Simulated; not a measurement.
## A run on Ti4Bi2O11

```yaml
crystal:
  lattice:
    - [7.3206, -1.9016, 0.0]
    - [7.3206, 1.9016, 0.0]
    - [-6.8673639874, 0.0, 7.4717885014]
  atoms:
    - { symbol: Ti, position: [0.6624644991, 0.6624644991, 0.2178059258] }
    - { symbol: Ti, position: [0.3375355009, 0.3375355009, 0.7821940742] }
    - { symbol: Ti, position: [0.6199800052, 0.6199800052, 0.5343360667] }
    - { symbol: Ti, position: [0.3800199948, 0.3800199948, 0.4656639333] }
    - { symbol: Bi, position: [0.1084519047, 0.1084519047, 0.8589058865] }
    - { symbol: Bi, position: [0.8915480953, 0.8915480953, 0.1410941135] }
    - { symbol: O, position: [0.1996238943, 0.1996238943, 0.2386266624] }
    - { symbol: O, position: [0.8003761057, 0.8003761057, 0.7613733376] }
    - { symbol: O, position: [0.8553801918, 0.8553801918, 0.4299372576] }
    - { symbol: O, position: [0.1446198082, 0.1446198082, 0.5700627424] }
    - { symbol: O, position: [0.5, 0.5, 0.0] }
    - { symbol: O, position: [0.4365725487, 0.4365725487, 0.3310781463] }
    - { symbol: O, position: [0.5634274513, 0.5634274513, 0.6689218537] }
    - { symbol: O, position: [0.6254254228, 0.6254254228, 0.3548553119] }
    - { symbol: O, position: [0.3745745772, 0.3745745772, 0.6451446881] }
    - { symbol: O, position: [0.7083184641, 0.7083184641, 0.0493232924] }
    - { symbol: O, position: [0.2916815359, 0.2916815359, 0.9506767076] }
kpoints:
  mp_grid: { grid: [5, 5, 3] }
scf:
  occupations: { method: fermi_dirac, width: 0.02 }
  max_iter: 100
hamiltonian:
  xcs: pbe
  pseudopotentials: { kind: paw }
output:
  forces: true
  stress: true
  populations: true
  efg:
    quadrupole_moments_barn: { Ti: 0.247, Bi: -0.516, O: -0.02558 }
    contact_densities: true
```

```sh
dft run input.yaml --threads 4 --pin off --max-ram 8192MiB --backend cpu --events-out ev --progress --plain --runs-dir out
```

(1) What happens when this input is run?

Results:

(1) The input was rejected before any iteration. The input holds a misspelt key. The program says:

```
Error: YAML parse error: error: line 30 column 3: unknown field `xcs`, expected one of xc, dispersion, noncollinear_xc, pseudopotentials, hubbard, deformation_potential_offset, integrals
  --> <input>:30:3
   |
28 |   max_iter: 100
29 | hamiltonian:
30 |   xcs: pbe
   |   ^ unknown field `xcs`, expected one of xc, dispersion, noncollinear_xc, pseudopotentials, hubbard, deformation_potential_offset, integrals
31 |   pseudopotentials: { kind: paw }
32 | output:
   |
```

Against a sound input the change was `hamiltonian.xc`: xc → xcs; `scf.max_iter`: not typed → 100.

With the sound settings the run converges and gives V_zz (10²¹ V/m²) Ti1 -0.40 (η 0.30), Ti3 2.98 (η 0.15), Bi -45.0 (η 0.70), O7 -2.58 (η 0.56), O9 -2.64 (η 0.06), O11 -1.74 (η 0.20), among others; a site carries the number of its first atom in the input. These hold for the positions as typed, which a relaxation reached. Spin–orbit coupling is left out, which by the program's warning shifts gradients at and beside heavy atoms such as Bi by some per cent, and by up to a factor of two.
